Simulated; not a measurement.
LiH: experiment and calculation

**Measured values to compare with.**

From a printed reference work, textbook, for a bulk crystal of LiH: lattice constant a 4.083 Å.

How close the calculation comes is told below.

Theory: DFT r2SCAN, scalar-relativistic, plane waves, PAW.

Cutoff 500 eV; k points 10×10×10 on the computed 2-atom cell (Γ-centred); Gaussian smearing, width 0.02 eV; no spin polarisation.

Relaxed structure, symmetry kept:

```
Li H
1.0
     0.00000    2.00233    2.00233
     2.00233    0.00000    2.00233
     2.00233    2.00233    0.00000
Li H
1 1
Direct
  0.00000 0.00000 0.00000
  0.50000 0.50000 0.50000
```

```
Space group                                                                                                                                 : Fm-3m (No. 225)
Volume per atom                                                                                                                             : 8.03 Å³
Formation energy from the elements' standard states (uncorrected)                                                                           : -0.469 eV/atom
Generalised Kohn–Sham band gap                                                                                                              : 3.63 eV, direct at X
Löwdin character of the top 1 eV of the valence band                                                                                        : H 1s 94 %
Electron masses at the edge by Cartesian direction of the standard setting (m_e; degenerate bands sorted by energy; no spin-orbit coupling) : x: 0.13; y: 0.98; z: 0.98
Hole masses at the edge by Cartesian direction of the standard setting (m_e; degenerate bands sorted by energy; no spin-orbit coupling)     : x: 0.17; y: 4.2; z: 4.2
Bulk modulus                                                                                                                                : 36 GPa
Its pressure derivative                                                                                                                     : 3.3
Bader charges (e)                                                                                                                           : Li (1 in the cell) 0.87, H (1 in the cell) -0.87
```

Measured lattice constant a of LiH: 4.083 Å (a printed reference work, textbook). This calculation gives 4.005 Å (-1.9 %). The calculation is for 0 K without zero-point motion.

Time and hardware: 10 of the runs behind this took 1.2 to 30 s of wall time each (median 1.8 s), on one thread of Arm Neoverse V2 (where recorded). For example: r2SCAN single point (5 runs), 1.2 to 9.2 s each; r2SCAN cell relaxation, 4.4 s. This isn't a like-for-like benchmark. Some hosts were shared, so the times are rough. The program was a development build.
